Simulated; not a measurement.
The cell is COD entry 9008345, as deposited and not checked against the literature; nothing was relaxed.

ThAs$_{2}$: DFT, PBE, PAW with the program's default frozen-core files, scalar-relativistic.

```yaml
crystal:
  lattice:
    - [4.086, 0.0, 0.0]
    - [0.0, 4.086, 0.0]
    - [0.0, 0.0, 8.575]
  atoms:
    - { symbol: Th, position: [0.5, 0.0, 0.28] }
    - { symbol: Th, position: [0.0, 0.5, 0.72] }
    - { symbol: As, position: [0.0, 0.0, 0.0] }
    - { symbol: As, position: [0.5, 0.5, 0.0] }
    - { symbol: As, position: [0.5, 0.0, 0.64] }
    - { symbol: As, position: [0.0, 0.5, 0.36] }
kpoints:
  mp_grid: { grid: [8, 8, 4] }
  band_path:
    path:
      - [0.0, 0.0, 0.0]
      - [0.0, 0.5, 0.0]
      - [0.5, 0.5, 0.0]
      - [0.0, 0.0, 0.0]
      - [0.0, 0.0, 0.5]
      - [0.0, 0.5, 0.5]
      - [0.5, 0.5, 0.5]
      - [0.0, 0.0, 0.5]
      - [0.0, 0.5, 0.0]
    npoints: 8
scf:
  occupations: { method: fermi_dirac, width: 0.08 }
hamiltonian:
  xc: pbe
  pseudopotentials: { kind: paw }
output:
  forces: true
  stress: true
  eigenvalues: true
  efg: { contact_densities: true }
  populations: true
  bader: true
  dos: { projected: true, de: 0.2, e_range: [-14, 8] }
```

Output:

```
Th: projections on atomic orbitals take those of the free atom [Xe 4f14 5d10] 5f0 6s2 6p6 6d2 7s2, of charge +0.00 (hamiltonian.pseudopotentials.projection_atoms); the dataset's partial waves leave at most 9.8e-5 of an orbital's norm unspanned inside its sphere
Th: output.efg is read without spin–orbit coupling, which moves field gradients at and beside such atoms by some per cent and up to a factor of two; PAW files take it under magnetization.noncollinear and magnetization.spin_orbit
Engine: dft
Pseudopotentials: kind: paw
Pseudopotential: Th, paw, valence charge 12, recommended cutoff 420 eV (normal)
Pseudopotential: As, paw, valence charge 15, recommended cutoff 420 eV (normal)
Functional definition: PBE
  parameter kappa = 0.804
  parameter beta = 0.06672455060314922
  exchange = pbe_x(kappa = kappa, mu = beta*pi^2/3)
  correlation = pbe_c(beta = beta)
Crystal: 6 atoms, lattice volume = 143.163 Å³
Basis set: ecut = 420 eV, 2789 PW (Γ), exchange–correlation on 60×60×120 points (8 copies of the dense FFT grid, shifted against one another)
Bands: 51, of which v1, the nominal top of the filled ones, is band 42 counted from 1 (41 counted from 0)
Symmetry: 16 space group operations
Space group: P4/nmm (ITA 129), of the structure as read, at distance tolerance 5.2e-5 Å
k-points: 45 of 256
Non-local potential: Th, projectors of the file, l = 0: 3, l = 1: 2, l = 2: 2, l = 3: 3
Non-local potential: As, projectors of the file, l = 0: 2, l = 1: 2, l = 2: 3, l = 3: 1
PAW form: soft (Blöchl's): semilocal exchange-correlation on the pseudo side does not see the compensation charge
PAW one-centre angular grid: Th, 590 points (default); XC on 64 Gauss nodes
PAW one-centre angular grid: As, 590 points (default); XC on 64 Gauss nodes
Initial density: superposition of atomic densities (neutral atoms: chi_scale 0, normalization atom), corrected by the library's trained network
Initial wavefunctions: pseudopotential atomic-orbital guess
Functional: x = pbe(κ = 0.804, μ = 0.2195149727645171), c = pbe(β = 0.06672455060314922)
SCF iter   1: F=—  HF=-45898.150141 eV  |F-HF|=—  |Δ(HF+E_count)|=         —  Δρ=5.76e-3  dr2=2.65e-2  ethr=1.77e-3  ⟨swp⟩=5.4  Hψ=8131  notcnv=0
preconditioner: auto → Kerker (q_TF=auto, 2.496 Å⁻¹)  [metal: Δε(μ)=0.013 eV  Ē_g=10.268 eV  σ=0.080 eV  W_gap=0.04  n_scr=38 (ndim 8)  ℏωp=19.6 eV  f_vac=0.000  D(μ)=2.55/eV (n_scr^D=16)]
SCF iter   2: F=—  HF=-45898.155569 eV  |F-HF|=—  |Δ(HF+E_count)|=   5.43e-3  Δρ=3.33e-3  dr2=8.39e-3  ethr=3.16e-5  ⟨swp⟩=2.0  Hψ=3578  notcnv=0
SCF iter   3: F=—  HF=-45898.160779 eV  |F-HF|=—  |Δ(HF+E_count)|=   5.21e-3  Δρ=3.49e-4  dr2=1.19e-4  ethr=9.99e-6  ⟨swp⟩=2.0  Hψ=3100  notcnv=0
SCF iter   4: F=—  HF=-45898.160771 eV  |F-HF|=—  |Δ(HF+E_count)|=   7.43e-6  Δρ=1.57e-4  dr2=2.34e-5  ethr=1.42e-7  ⟨swp⟩=2.0  Hψ=4135  notcnv=0
SCF iter   5: F=—  HF=-45898.160784 eV  |F-HF|=—  |Δ(HF+E_count)|=   1.25e-5  Δρ=6.20e-5  dr2=5.19e-6  ethr=2.79e-8  ⟨swp⟩=2.0  Hψ=4012  notcnv=0
SCF iter   6: F=—  HF=-45898.160786 eV  |F-HF|=—  |Δ(HF+E_count)|=   1.90e-6  Δρ=1.33e-5  dr2=4.34e-7  ethr=6.17e-9  ⟨swp⟩=2.0  Hψ=4072  notcnv=0
SCF iter   7: F=-45898.160786 eV  HF=-45898.160786 eV  |F-HF|=8.66e-8  |Δ(HF+E_count)|=   3.19e-8  Δρ=5.69e-6  dr2=6.67e-8  ethr=1.19e-10  ⟨swp⟩=9.4  Hψ=10144  notcnv=0
SCF 1 converged in 7 iterations: F = -45898.160786 eV  dr2 = 6.67e-8
  greatest PAW one-centre occupation: 0.999 electrons in one spin orbital (limit 2), on the As atom at site 3 (counted from 0), in its partial waves of l = 2
NSCF: frozen V_eff on 65 k-points
SCF converged after 7 iterations
Free energy (F): -45898.160786 eV
Harris-Foulkes:  -45898.160786 eV  (|F-HF|=8.66e-8)
Internal energy: -45898.106225 eV  (E = F + TS)
E sigma→0 (E₀):  -45898.133505 eV
Entropy (-TS):   -0.054560 eV (-9.093 meV/atom)
Fermi energy:    12.873169 eV
--- Per-component energies (eV) ---
  E_band       = -791.998911
  E_kinetic    = 866.686926
  E_local      = -7449.820065  (includes V_loc(G=0)·N_el)
  E_nonlocal   = -2364.917030
  E_hartree    = 3998.036850
  E_xc         = -1097.240893
  E_vxc        = -675.689625  (∫ρ·V_xc dr)
  E_paw        = -31437.855370  (= ΣΔE_a)
  E_vpaw       = 835.670791  (= ΣTr[D̂ρ^β])
  E_aug_tail   = 0.000034  (compensation charges beyond the density's cutoff)
  E_ewald      = -8412.996677
  E_smearing   = -0.054560  (= −TS)
  E_closure    = -0.000000  (closes the sum)
  Σ components = -45898.160786   (vs F -45898.160786, Δ=0.00e0)
--- Forces (eV/Å), atoms counted from 1 ---
  atom   1  Th     0.00000000     0.00000000     0.04708406
  atom   2  Th     0.00000000     0.00000000    -0.04708406
  atom   3  As     0.00000000     0.00000000     0.00000000
  atom   4  As     0.00000000     0.00000000    -0.00000000
  atom   5  As     0.00000000     0.00000000    -0.13792736
  atom   6  As     0.00000000     0.00000000     0.13792736
  max |Σ_I F_I| component: 0.00e0 eV/Å
--- Stress (GPa, compression-positive) ---
        2.339622       0.000000       0.000000
        0.000000       2.339622       0.000000
        0.000000       0.000000       0.324545
  P = ⅓ Tr σ = 1.6679 GPa (16.679 kbar)
--- PAW observables at the nuclei: V_zz in 10²¹ V/m², potentials from the cell's mean, atoms counted from 1 ---
  atom   1  Th V_zz =   +14.920838   η = 0.0000   by run symmetry: allowed
            electrostatic potential = -20417.543907 V   contact ρ = 31074674.099456 e/Å³
  atom   2  Th V_zz =   +14.920838   η = 0.0000   by run symmetry: allowed
            electrostatic potential = -20417.543907 V   contact ρ = 31074674.099456 e/Å³
  atom   3  As V_zz =   -23.975649   η = 0.0000   by run symmetry: allowed
            electrostatic potential = -4520.590581 V   contact ρ = 235512.790214 e/Å³
  atom   4  As V_zz =   -23.975649   η = 0.0000   by run symmetry: allowed
            electrostatic potential = -4520.590581 V   contact ρ = 235512.790214 e/Å³
  atom   5  As V_zz =    +9.622444   η = 0.0000   by run symmetry: allowed
            electrostatic potential = -4521.779352 V   contact ρ = 235495.326210 e/Å³
  atom   6  As V_zz =    +9.622444   η = 0.0000   by run symmetry: allowed
            electrostatic potential = -4521.779352 V   contact ρ = 235495.326210 e/Å³
--- Band table (eV; the first three rows and the last of 45) ---
  k-point 0: bands = ["-26.1170", "-26.1129", "-22.5753", "-22.5546", "-22.5246", "-22.4996", "-22.4404", "-22.4404", "-22.4263", "-22.4263", "-22.4081", "-22.3808", "-21.4157", "-21.4156", "-21.3989", "-21.3989", "-21.3971", "-21.3971", "-21.3774", "-21.3761", "-21.3619", "-21.3611", "-4.5446", "-4.1505", "-4.0022", "-4.0022", "-3.9586", "-3.9586", "0.4960", "2.9239", "2.9701", "5.1705", "9.1888", "9.6165", "9.6165", "10.1001", "11.1824", "11.8425", "11.8425", "12.6310", "12.7164", "12.7164", "13.7072", "14.6368", "15.0643", "15.0643", "15.2480", "15.2935", "15.2935", "15.3103", "15.4637"]
  k-point 1: bands = ["-26.1167", "-26.1131", "-22.5753", "-22.5546", "-22.5246", "-22.4996", "-22.4404", "-22.4404", "-22.4263", "-22.4263", "-22.4081", "-22.3808", "-21.4157", "-21.4156", "-21.3989", "-21.3989", "-21.3971", "-21.3971", "-21.3774", "-21.3761", "-21.3619", "-21.3611", "-4.4935", "-4.2153", "-3.9982", "-3.9982", "-3.9627", "-3.9627", "0.6040", "2.6201", "3.1204", "5.1708", "9.3260", "9.6317", "9.6317", "10.3220", "11.1135", "11.7823", "11.7823", "12.7581", "12.7581", "12.8787", "13.0537", "14.3247", "14.9987", "15.0799", "15.0799", "15.2294", "15.2294", "15.4664", "15.6634"]
  k-point 2: bands = ["-26.1164", "-26.1134", "-22.5753", "-22.5546", "-22.5246", "-22.4996", "-22.4404", "-22.4404", "-22.4263", "-22.4263", "-22.4081", "-22.3808", "-21.4157", "-21.4156", "-21.3989", "-21.3989", "-21.3971", "-21.3971", "-21.3774", "-21.3761", "-21.3619", "-21.3611", "-4.3740", "-4.3482", "-3.9929", "-3.9929", "-3.9681", "-3.9681", "0.7288", "2.4075", "3.1652", "5.1712", "9.3931", "9.6475", "9.6475", "10.8659", "11.0544", "11.7256", "11.7256", "12.1478", "12.7969", "12.7969", "13.2421", "13.9162", "15.0801", "15.0801", "15.1221", "15.1813", "15.1813", "15.4693", "15.7141"]
  k-point 44: bands = ["-26.0849", "-26.0849", "-22.5413", "-22.5413", "-22.5382", "-22.5382", "-22.4415", "-22.4415", "-22.4250", "-22.4250", "-22.3910", "-22.3910", "-21.4159", "-21.4159", "-21.3994", "-21.3994", "-21.3972", "-21.3972", "-21.3737", "-21.3737", "-21.3597", "-21.3597", "-4.4370", "-4.4370", "-4.4194", "-4.4194", "-4.1360", "-4.1360", "2.8605", "2.8605", "3.0450", "3.0450", "7.6834", "7.6834", "10.0289", "10.0289", "11.3803", "11.3803", "11.9751", "11.9751", "12.6093", "12.6093", "15.0394", "15.0394", "15.2198", "15.2198", "15.4896", "15.4896", "15.6258", "15.6258", "15.7648"]
--- Löwdin populations: 6 sites ---
  site symbol       q [e]
     0     Th     11.7456
     1     Th     11.7456
     2     As     14.9955
     3     As     14.9955
     4     As     15.1913
     5     As     15.1913
  spilling = 0.001609 (of n_electrons = 84.000000)
--- Bader charges: 6 sites ---
  site symbol  charge [e]  shift [e]
     0     Th      1.8071     0.0000
     1     Th      1.8071     0.0000
     2     As     -0.5670     0.0000
     3     As     -0.5670     0.0000
     4     As     -1.2401     0.0000
     5     As     -1.2401     0.0000
  estimated error of the sums over rays = 7.3e-4 e
```

populations.tsv:

```
# site	symbol	l	j	q
# orbitals = lowdin
# n_electrons = 84.000000
# spilling = 0.001609
# projection_atom_Th: [Xe 4f14 5d10] 5f0 6s2 6p6 6d2 7s2
0	Th	0_6S	-	1.944819
0	Th	0_7S	-	0.506459
0	Th	1_6P	-	5.955716
0	Th	2_6D	-	2.708889
0	Th	3_5F	-	0.629750
1	Th	0_6S	-	1.944819
1	Th	0_7S	-	0.506459
1	Th	1_6P	-	5.955716
1	Th	2_6D	-	2.708889
1	Th	3_5F	-	0.629750
2	As	0_4S	-	1.695992
2	As	1_4P	-	3.301011
2	As	2_3D	-	9.998535
3	As	0_4S	-	1.695992
3	As	1_4P	-	3.301011
3	As	2_3D	-	9.998535
4	As	0_4S	-	1.562675
4	As	1_4P	-	3.631803
4	As	2_3D	-	9.996782
5	As	0_4S	-	1.562675
5	As	1_4P	-	3.631803
5	As	2_3D	-	9.996782
```

bader_charges.tsv:

```
# site	symbol	x_ang	y_ang	z_ang	partial_charge_e	electrons	volume_ang3	relative_density_drop	shared_charge_e	partial_wave_shift_e
# quadrature_error_electrons = 7.3e-4
0	Th	2.0430	0.0000	2.4010	1.80706	88.19294	21.77	-	1.80706	0.00000
1	Th	0.0000	2.0430	6.1740	1.80708	88.19292	21.77	-	1.80708	0.00000
2	As	0.0000	0.0000	0.0000	-0.56695	33.56695	22.70	-	-0.56695	0.00000
3	As	2.0430	2.0430	0.0000	-0.56696	33.56696	22.70	-	-0.56696	0.00000
4	As	2.0430	0.0000	5.4880	-1.24012	34.24012	27.11	-	-1.24012	0.00000
5	As	0.0000	2.0430	3.0870	-1.24010	34.24010	27.11	-	-1.24010	0.00000
```

Time and hardware: the run behind this (6 atoms in its input) needed 24 s of wall time on 2 threads (processor not recorded). The program was a development build.
